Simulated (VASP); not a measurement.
A run of VASP 6.6.1 is set up as follows.

The input INCAR:

```
SYSTEM = AlPt
PREC = Accurate
ENCUT = 600
EDIFF = 1E-6
ISMEAR = 0
SIGMA = 0.02
LREAL = .False.
LASPH = .True.
NELM = 60
ALGO = Normal
ISIF = 7
LWAVE = .False.
LCHARG = .False.
GGA = PE
IBRION = 2
NSW = 40
EDIFFG = -0.01
PSTRESS = 0
AMIX = 0.2
```

File KPOINTS:

```
Automatic mesh
0
Gamma
  5 5 5
  0 0 0
```

File POSCAR:

```
AlPt
1.0
    4.8789320700      0.0000000000      0.0000000000
    0.0000000000      4.8789320700      0.0000000000
    0.0000000000      0.0000000000      4.8789320700
Pt Al
4 4
Direct
    0.8449369400      0.6550630600      0.3449369400
    0.6550630600      0.3449369400      0.8449369400
    0.3449369400      0.8449369400      0.6550630600
    0.1550630600      0.1550630600      0.1550630600
    0.1559679000      0.3440321000      0.6559679000
    0.3440321000      0.6559679000      0.1559679000
    0.6559679000      0.1559679000      0.3440321000
    0.8440321000      0.8440321000      0.8440321000
```

Potentials or basis: VASP PAW PBE potentials, release 64 (Pt, Al).

Launch:

```console
$ cat potpaw_PBE.64/Pt/POTCAR potpaw_PBE.64/Al/POTCAR > POTCAR
$ mpirun -np 1 vasp_std > vasp.out
```

Question: Predict the relaxed volume.

Answer: 14.84 Å³/atom.

Question: Estimate the band gap on the k mesh.

Answer: None (metal or under the smearing width).

Question: Estimate the space group after relaxing (to 0.05 Å).

Answer: P2_13 (No. 198).

Question: Estimate the relaxed cell.

Answer: a = 4.915 Å, b = 4.915 Å, c = 4.915 Å, α = 90.00°, β = 90.00°, γ = 90.00°.

Final structure:
```xyz
8
Lattice="4.9153 0.0000 0.0000 0.0000 4.9153 0.0000 0.0000 0.0000 4.9153" Properties=species:S:1:pos:R:3 pbc="T T T"
Pt    4.1531    3.2198    1.6955
Pt    3.2198    1.6955    4.1531
Pt    1.6955    4.1531    3.2198
Pt    0.7622    0.7622    0.7622
Al    0.7666    1.6910    3.2243
Al    1.6910    3.2243    0.7666
Al    3.2243    0.7666    1.6910
Al    4.1487    4.1487    4.1487
```

The run has no spin-orbit coupling, so splittings on Pt are missing.

Cost: the PBE cell relaxation behind this (8 atoms in its input) took 4.5 min (wall time) on one MPI rank of AMD EPYC 7571. The host was shared, so the time is rough.
